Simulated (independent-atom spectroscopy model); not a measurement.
# Electron backscattering and penetration of LuTe

Material: LuTe, density 9.489 g/cm³ (from a cell in the Crystallography Open Database). Monte Carlo simulation with 6000 electron tracks, free-atom Dirac elastic cross sections and the Joy-Luo stopping power; no straggling, secondaries or channelling.

Input settings:

```yaml
task: "sem"
elements: ["Lu", "Te"]
counts: [1, 1]
density: 9.489   # g/cm^3
beam_energy: [2, 3, 50]   # keV
tilt: 60   # deg
```

Beam tilt 60° from the normal.

```csv
beam (keV),backscatter coefficient,mean exit energy / beam energy,depth holding 99 % of tracks (nm),median deposition depth (nm),radius holding 90 % of exits (nm)
2,0.58,0.74,34,7.0,19
3,0.57,0.77,58,13,32
50,0.62,0.84,4100,1100,2200
```

Run: 1.1 s of CPU time on 1 thread of Intel(R) Xeon(R) Processor @ 2.60GHz (shared host), peak memory 0.87 GiB.
